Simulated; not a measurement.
Input file:

```yaml
crystal:
  lattice:
    - [2.8840070551, -4.9912058898, -0.0043868766]
    - [2.8840070551, 4.9912058898, -0.0043868766]
    - [-1.8863729999, 0.0, 5.4977946685]
  atoms:
    - { symbol: Al, position: [0.833558835, 0.166441165, 0.0] }
    - { symbol: Al, position: [0.166441165, 0.833558835, 0.0] }
    - { symbol: Cl, position: [0.0724110478, 0.4222302692, 0.7629427846] }
    - { symbol: Cl, position: [0.5777697308, 0.9275889522, 0.2370572154] }
    - { symbol: Cl, position: [0.9275889522, 0.5777697308, 0.2370572154] }
    - { symbol: Cl, position: [0.4222302692, 0.0724110478, 0.7629427846] }
    - { symbol: Cl, position: [0.2266422639, 0.2266422639, 0.2408449186] }
    - { symbol: Cl, position: [0.7733577361, 0.7733577361, 0.7591550814] }
basis:
  ecutwfc: 420
kpoints:
  mp_grid: { grid: [6, 6, 4] }
hamiltonian:
  xc: pbe
  dispersion: d3bj
scf:
  occupations: { method: gaussian, width: 0.02 }
output:
  forces: true
  stress: true
  eigenvalues: true
relax:
  adjacent_minimum: "off"
  f_tol: 0.01
  max_steps: 30
  cell: { stress_tol: 0.1, fix: [volume] }
```

Launched with
```bash
dft run input.yaml --threads 2 --pin off --max-ram 5120MiB --backend cpu --events-out ev --progress --plain --runs-dir out
```

Theory: DFT PBE+D3(BJ), scalar-relativistic, plane waves, PAW.

Part of what the program printed, abridged:

```
Pseudopotentials: kind: paw
Pseudopotential: Al, paw, valence charge 3, recommended cutoff 420 eV (normal)
Pseudopotential: Cl, paw, valence charge 7, recommended cutoff 420 eV (normal)
Functional definition: PBE
Crystal: 8 atoms, lattice volume = 158.195 Å³
Basis set: ecut = 420 eV, 3099 PW (Γ), exchange–correlation on 80×80×80 points (8 copies of the dense FFT grid, shifted against one another)
Bands: 32, of which v1, the nominal top of the filled ones, is band 24 counted from 1 (23 counted from 0)
Symmetry: 4 space group operations
Space group: C2/m (ITA 12), of the structure as read, at distance tolerance 5.4e-5 Å
k-points: 47 of 144
Initial density: superposition of atomic densities (neutral atoms: chi_scale 0, normalization atom), corrected by the library's trained network
Initial wavefunctions: pseudopotential atomic-orbital guess
Functional: x = pbe(κ = 0.804, μ = 0.21951497), c = pbe(β = 0.06672455)
SCF iter   1: F=—  HF=-7565.485179 eV  |F-HF|=—  |Δ(HF+E_count)|=         —  Δρ=1.15e-3  dr2=1.16e-3  ethr=1.77e-3  ⟨swp⟩=9.1  Hψ=8726  notcnv=0  defer=3
SCF iter   2: F=—  HF=-7565.484653 eV  |F-HF|=—  |Δ(HF+E_count)|=   5.27e-4  Δρ=7.28e-4  dr2=7.90e-4  ethr=2.41e-6  ⟨swp⟩=2.2  Hψ=3230  notcnv=0  defer=108
SCF iter   3: F=—  HF=-7565.484584 eV  |F-HF|=—  |Δ(HF+E_count)|=   6.88e-5  Δρ=3.18e-4  dr2=1.16e-4  ethr=1.65e-6  ⟨swp⟩=2.9  Hψ=2422  notcnv=0  defer=108
SCF iter   4: F=—  HF=-7565.484713 eV  |F-HF|=—  |Δ(HF+E_count)|=   1.29e-4  Δρ=8.02e-5  dr2=1.67e-5  ethr=2.43e-7  ⟨swp⟩=2.1  Hψ=2312  notcnv=0  defer=108
SCF iter   5: F=—  HF=-7565.484689 eV  |F-HF|=—  |Δ(HF+E_count)|=   2.45e-5  Δρ=2.27e-5  dr2=1.52e-6  ethr=3.48e-8  ⟨swp⟩=2.1  Hψ=2070  notcnv=0  defer=108
SCF iter   6: F=-7565.484689 eV  HF=-7565.484689 eV  |F-HF|=2.05e-8  |Δ(HF+E_count)|=   4.58e-7  Δρ=3.41e-6  dr2=2.15e-8  ethr=2.08e-10  ⟨swp⟩=9.4  Hψ=7731  notcnv=0
SCF 1 converged in 6 iterations: F = -7565.484689 eV  dr2 = 2.15e-8
relax step   1: F+E_penalty+E_count = -7565.48468928 eV  Δ(F+E_penalty+E_count) = +0.000e0 eV  max|allowed force component| = 2.532e-1 eV/Å  Δτ_max = 0.0000 Å  P = +5.050 GPa  Ω = 158.195 Å³  fix = [volume]  reactions: volume +5.050 GPa (6 SCF iters, dr2 threshold 1.00e-7 eV, accepted)
Basis set: ecut = 420 eV, 3085 PW (Γ), exchange–correlation on 80×80×80 points (8 copies of the dense FFT grid, shifted against one another)
Initial density: handed on by an earlier stage of this run
Initial wavefunctions: those handed on with the density
SCF iter   1: F=—  HF=-7565.507155 eV  |F-HF|=—  |Δ(HF+E_count)|=         —  Δρ=1.53e-3  dr2=4.49e-3  ethr=8.67e-6  ⟨swp⟩=2.7  Hψ=8624  notcnv=0
SCF iter   2: F=—  HF=-7565.506030 eV  |F-HF|=—  |Δ(HF+E_count)|=   1.12e-3  Δρ=7.02e-4  dr2=6.18e-4  ethr=8.67e-6  ⟨swp⟩=2.0  Hψ=2500  notcnv=0
SCF iter   3: F=—  HF=-7565.505866 eV  |F-HF|=—  |Δ(HF+E_count)|=   1.65e-4  Δρ=1.75e-4  dr2=4.66e-5  ethr=1.29e-6  ⟨swp⟩=2.3  Hψ=2642  notcnv=0
SCF iter   4: F=—  HF=-7565.505865 eV  |F-HF|=—  |Δ(HF+E_count)|=   8.65e-7  Δρ=3.00e-5  dr2=2.31e-6  ethr=9.71e-8  ⟨swp⟩=2.0  Hψ=2629  notcnv=0
SCF iter   5: F=-7565.505866 eV  HF=-7565.505866 eV  |F-HF|=7.41e-8  |Δ(HF+E_count)|=   1.06e-6  Δρ=6.13e-6  dr2=6.94e-8  ethr=1.67e-9  ⟨swp⟩=6.8  Hψ=6640  notcnv=0
SCF 2 converged in 5 iterations: F = -7565.505866 eV  dr2 = 6.94e-8
relax step   2: F+E_penalty+E_count = -7565.50586578 eV  Δ(F+E_penalty+E_count) = -2.118e-2 eV  max|allowed force component| = 4.627e-2 eV/Å  Δτ_max = 0.0225 Å  P = +3.895 GPa  Ω = 158.195 Å³  energy of the carried Pulay correction = +4.518e-18 eV  fix = [volume]  reactions: volume +3.895 GPa (5 SCF iters, dr2 threshold 8.00e-7 eV, accepted)
Basis set: ecut = 420 eV, 3081 PW (Γ), exchange–correlation on 80×80×80 points (8 copies of the dense FFT grid, shifted against one another)
SCF iter   1: F=—  HF=-7565.506147 eV  |F-HF|=—  |Δ(HF+E_count)|=         —  Δρ=1.01e-3  dr2=9.73e-4  ethr=1.79e-6  ⟨swp⟩=3.2  Hψ=8464  notcnv=0
SCF iter   2: F=—  HF=-7565.505930 eV  |F-HF|=—  |Δ(HF+E_count)|=   2.17e-4  Δρ=5.15e-4  dr2=2.39e-4  ethr=1.79e-6  ⟨swp⟩=2.0  Hψ=2293  notcnv=0
SCF iter   3: F=—  HF=-7565.505883 eV  |F-HF|=—  |Δ(HF+E_count)|=   4.70e-5  Δρ=7.39e-5  dr2=1.03e-5  ethr=4.98e-7  ⟨swp⟩=2.0  Hψ=2632  notcnv=0
SCF iter   4: F=—  HF=-7565.505852 eV  |F-HF|=—  |Δ(HF+E_count)|=   3.08e-5  Δρ=2.14e-5  dr2=7.36e-7  ethr=2.14e-8  ⟨swp⟩=2.0  Hψ=2633  notcnv=0
SCF iter   5: F=-7565.505853 eV  HF=-7565.505853 eV  |F-HF|=1.66e-8  |Δ(HF+E_count)|=   3.99e-7  Δρ=3.41e-6  dr2=1.85e-8  ethr=2.79e-10  ⟨swp⟩=6.2  Hψ=6458  notcnv=0
SCF 3 converged in 5 iterations: F = -7565.505853 eV  dr2 = 1.85e-8
relax step   3: F+E_penalty+E_count = -7565.50585264 eV  Δ(F+E_penalty+E_count) = +1.314e-5 eV  max|allowed force component| = 3.617e-2 eV/Å  Δτ_max = 0.0171 Å  P = +3.646 GPa  Ω = 158.195 Å³  energy of the carried Pulay correction = +9.036e-18 eV  fix = [volume]  (5 SCF iters, dr2 threshold 1.34e-7 eV, rejected (line search))
SCF iter   1: F=—  HF=-7565.507066 eV  |F-HF|=—  |Δ(HF+E_count)|=         —  Δρ=5.38e-4  dr2=2.28e-4  ethr=4.47e-7  ⟨swp⟩=2.3  Hψ=8362  notcnv=0
SCF iter   2: F=—  HF=-7565.507016 eV  |F-HF|=—  |Δ(HF+E_count)|=   4.99e-5  Δρ=2.75e-4  dr2=6.30e-5  ethr=4.47e-7  ⟨swp⟩=1.0  Hψ=1537  notcnv=0
SCF iter   3: F=—  HF=-7565.506965 eV  |F-HF|=—  |Δ(HF+E_count)|=   5.05e-5  Δρ=3.52e-5  dr2=2.91e-6  ethr=1.31e-7  ⟨swp⟩=2.0  Hψ=2632  notcnv=0
SCF iter   4: F=—  HF=-7565.506964 eV  |F-HF|=—  |Δ(HF+E_count)|=   8.32e-7  Δρ=1.19e-5  dr2=2.24e-7  ethr=6.05e-9  ⟨swp⟩=2.5  Hψ=2496  notcnv=0
SCF iter   5: F=—  HF=-7565.506964 eV  |F-HF|=—  |Δ(HF+E_count)|=   1.37e-7  Δρ=2.16e-6  dr2=6.08e-9  ethr=4.68e-10  ⟨swp⟩=2.0  Hψ=2278  notcnv=0
SCF iter   6: F=—  HF=-7565.506964 eV  |F-HF|=—  |Δ(HF+E_count)|=   5.41e-9  Δρ=4.82e-7  dr2=4.60e-10  ethr=1.27e-11  ⟨swp⟩=2.0  Hψ=2390  notcnv=0
SCF iter   7: F=-7565.506964 eV  HF=-7565.506964 eV  |F-HF|=1.82e-12  |Δ(HF+E_count)|=  4.76e-10  Δρ=1.01e-7  dr2=1.73e-11  ethr=1.00e-12  ⟨swp⟩=4.3  Hψ=5168  notcnv=0
SCF 4 converged in 7 iterations: F = -7565.506964 eV  dr2 = 1.73e-11
relax step   4: F+E_penalty+E_count = -7565.50696443 eV  Δ(F+E_penalty+E_count) = -1.099e-3 eV  max|allowed force component| = 2.033e-3 eV/Å  Δτ_max = 0.0082 Å  P = +3.703 GPa  Ω = 158.195 Å³  energy of the carried Pulay correction = +1.355e-17 eV  fix = [volume]  reactions: volume +3.703 GPa (7 SCF iters, accepted)
Initial wavefunctions: pseudopotential atomic-orbital guess (no wavefunctions were taken with the density)
SCF iter   1: F=—  HF=-7565.507002 eV  |F-HF|=—  |Δ(HF+E_count)|=         —  Δρ=7.79e-6  dr2=3.98e-9  ethr=1.20e-6  ⟨swp⟩=3.4  Hψ=12939  notcnv=0
SCF iter   2: F=—  HF=-7565.506964 eV  |F-HF|=—  |Δ(HF+E_count)|=   3.84e-5  Δρ=3.97e-6  dr2=1.27e-9  ethr=8.30e-12  ⟨swp⟩=3.1  Hψ=3771  notcnv=0
SCF iter   3: F=-7565.506964 eV  HF=-7565.506964 eV  |F-HF|=8.54e-8  |Δ(HF+E_count)|=   4.13e-7  Δρ=1.65e-6  dr2=1.74e-10  ethr=1.00e-12  ⟨swp⟩=4.0  Hψ=6688  notcnv=0
SCF 5 converged in 3 iterations: F = -7565.506964 eV  dr2 = 1.74e-10
SCF converged after 3 iterations
Free energy (F): -7565.506964 eV
Harris-Foulkes:  -7565.506964 eV  (|F-HF|=8.54e-8)
Internal energy: -7565.506964 eV  (E = F + TS)
E sigma→0 (E₀):  -7565.506964 eV
Fermi energy:    6.013248 eV
--- Per-component energies (eV) ---
  E_band       = -78.998651
  E_kinetic    = 1026.241248
  E_local      = -1338.418712  (includes V_loc(G=0)·N_el)
  E_nonlocal   = 189.473202
  E_hartree    = 414.127081
  E_xc         = -727.055278
  E_vxc        = -796.839680  (∫ρ·V_xc dr)
  E_paw        = -4889.792594  (= ΣΔE_a)
  E_vpaw       = 12.290607  (= ΣTr[D̂ρ^β])
  E_aug_tail   = 0.000540  (compensation charges beyond the density's cutoff)
  E_ewald      = -2238.148703
  E_disp       = -1.933749  (pairwise vdW)
  E_smearing   =  0.000000  (= −TS)
--- Forces (eV/Å), atoms counted from 1 ---
  atom   1  Al     0.00000000     0.00203351     0.00000000
  atom   2  Al     0.00000000    -0.00203351     0.00000000
  atom   3  Cl     0.00039571    -0.00025754     0.00054460
  atom   4  Cl    -0.00039571    -0.00025754    -0.00054460
  atom   5  Cl    -0.00039571     0.00025754    -0.00054460
  atom   6  Cl     0.00039571     0.00025754     0.00054460
  atom   7  Cl     0.00088891     0.00000000     0.00021245
  atom   8  Cl    -0.00088891     0.00000000    -0.00021245
--- Stress (GPa, compression-positive) ---
        3.701832       0.000000      -0.001451
        0.000000       3.705208       0.000000
       -0.001448       0.000000       3.702230
  P = ⅓ Tr σ = 3.7031 GPa (37.031 kbar)
--- Band table (eV; the first three rows and the last of 47) ---
  k-point 0: bands = ["-11.7286", "-10.2970", "-10.1151", "-10.1057", "-9.8709", "-9.8676", "-2.2143", "-1.6716", "-0.5440", "-0.4664", "-0.0472", "0.0657", "0.3288", "1.0207", "1.4855", "1.9923", "2.1527", "2.1590", "2.3588", "2.9860", "3.1081", "3.3139", "3.3298", "3.4924", "9.0688", "9.0799", "10.5005", "11.4034", "11.5927", "12.2202", "12.6416", "13.0756"]
  k-point 1: bands = ["-11.6218", "-10.4669", "-10.1131", "-10.1084", "-9.8736", "-9.8644", "-2.2186", "-1.2397", "-0.4221", "-0.3873", "-0.3383", "0.1782", "0.2540", "1.0120", "1.5232", "2.0397", "2.0804", "2.2683", "2.3196", "2.7767", "3.0777", "3.0789", "3.2595", "3.2850", "9.0459", "9.5799", "10.5992", "11.4525", "11.5259", "12.4519", "12.5480", "12.9432"]
  k-point 2: bands = ["-11.4761", "-10.6735", "-10.1118", "-10.1110", "-9.8764", "-9.8605", "-2.2094", "-0.6663", "-0.6026", "-0.3305", "-0.1500", "0.0113", "0.3606", "1.1610", "1.3515", "1.7669", "2.0188", "2.2101", "2.2283", "2.5117", "3.1005", "3.1698", "3.1776", "3.1871", "9.0856", "9.9813", "10.7690", "11.3520", "11.6262", "12.2877", "12.3462", "13.0883"]
  k-point 46: bands = ["-10.9912", "-10.6921", "-10.3246", "-10.2354", "-10.1429", "-9.9489", "-1.8022", "-1.1046", "-0.6163", "0.0065", "0.0992", "0.5003", "0.9684", "1.3140", "1.5264", "1.8238", "1.8711", "1.9575", "2.0954", "2.4083", "2.7155", "2.8748", "2.9296", "2.9821", "9.0503", "9.5915", "11.2685", "11.3486", "11.9575", "12.0514", "12.3047", "12.3715"]
--- Relaxed structure (4 steps of the walk, 3 accepted, 1 SCFs on fresh bases) ---
  F+E_penalty+E_count = -7565.50696401 eV   max|allowed force component| = 2.034e-3 eV/Å   (the final SCF, on the basis selected at the relaxed cell)
  cell:  # Å, volume = 158.1953 Å³
    - [2.89211343, -5.00591636, -0.00575453]
    - [2.89211343, 5.00591636, -0.00575453]
    - [-1.89432894, 0.0, 5.46719041]
  atoms:
    - { symbol: Al, position: [0.83359135, 0.16640864, 0.0] }
    - { symbol: Al, position: [0.16640864, 0.83359135, 0.0] }
    - { symbol: Cl, position: [0.07385452, 0.42094463, 0.75960893] }
    - { symbol: Cl, position: [0.57905536, 0.92614547, 0.24039106] }
    - { symbol: Cl, position: [0.92614547, 0.57905536, 0.24039106] }
    - { symbol: Cl, position: [0.42094463, 0.07385452, 0.75960893] }
    - { symbol: Cl, position: [0.23067601, 0.23067601, 0.24459692] }
    - { symbol: Cl, position: [0.76932398, 0.76932398, 0.75540307] }
```

The relaxation met its thresholds.

The run took 48 s on 2 threads of Intel(R) Xeon(R) Processor @ 2.70GHz (shared host), peak memory 0.55 GiB.